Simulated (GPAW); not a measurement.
Here is a GPAW 26.7.0 calculation.

run.py

```python
from ase import Atoms
from ase.dft.bandgap import bandgap
from ase.io import write
from ase.units import GPa
from gpaw import GPAW, PW

atoms = Atoms(['P', 'P', 'P', 'P', 'Si', 'Si', 'Mg', 'Mg'],
              cell=[[-2.8605, 2.8605, 5.0475],
                    [2.8605, -2.8605, 5.0475],
                    [2.8605, 2.8605, -5.0475]],
              scaled_positions=[[0.145, 0.625, 0.02],
                                [0.875, 0.855, 0.48],
                                [0.605, 0.125, 0.98],
                                [0.375, 0.395, 0.52],
                                [0.75, 0.25, 0.5],
                                [0.0, 0.0, 0.0],
                                [0.25, 0.75, 0.5],
                                [0.5, 0.5, 0.0]],
              pbc=True)

calc = GPAW(mode=PW(800),
            xc='PBE',
            kpts={'size': (5, 5, 5), 'gamma': True},
            occupations={'name': 'fermi-dirac', 'width': 0.05},
            nbands=42,
            convergence={'density': 1e-05, 'energy': 1e-05},
            maxiter=150,
            txt='gpaw.txt')
atoms.calc = calc
energy = atoms.get_potential_energy()
forces = atoms.get_forces()
stress = atoms.get_stress()
calc.write('gs.gpw')
write('result.traj', atoms)
print(f'Energy: {energy:.6f} eV')
print('Forces (eV/A):')
print(forces.round(4))
print('Stress (GPa):', (stress / GPa).round(3))
print('Fermi level:', round(calc.get_fermi_level(), 4), 'eV')
print(f'Gap: {bandgap(calc)[0]:.4f} eV, direct: {bandgap(calc, direct=True)[0]:.4f} eV')

path = atoms.cell.bandpath('GXYSGZS1NPY1Z,XP', npoints=60, eps=1e-4)
bs_calc = calc.fixed_density(kpts=path, symmetry='off', nbands=70,
                             convergence={'bands': 'CBM+6.0', 'eigenstates': 1e-6}, txt='bands.txt')
bs = bs_calc.band_structure()
bs.write('bs.json')
print(f'Gap on the path: {bandgap(bs_calc)[0]:.4f} eV')
```

Potentials or basis: GPAW PAW data sets (gpaw-data 1.2.1), pw.

Command:

```sh
$ OMP_NUM_THREADS=1 python run.py
```

(1) Predict the band gap on the k mesh.

(2) Predict the pressure.

(3) What does it give for the band gap along the path?

Answers

(1) 0.70 eV, indirect (least direct gap 0.75 eV).

(2) 3.2 GPa.

(3) 0.69 eV, indirect (least direct gap 0.75 eV).

Caveat: forces of over 1 eV/Å show positions far from the minimum, so gaps and moduli don't describe the material at rest.

The PBE band structure behind this (8 atoms in its input) took 9.7 min on one thread of Intel Xeon Platinum 8488C (Sapphire Rapids). The host was shared, so the time is rough.
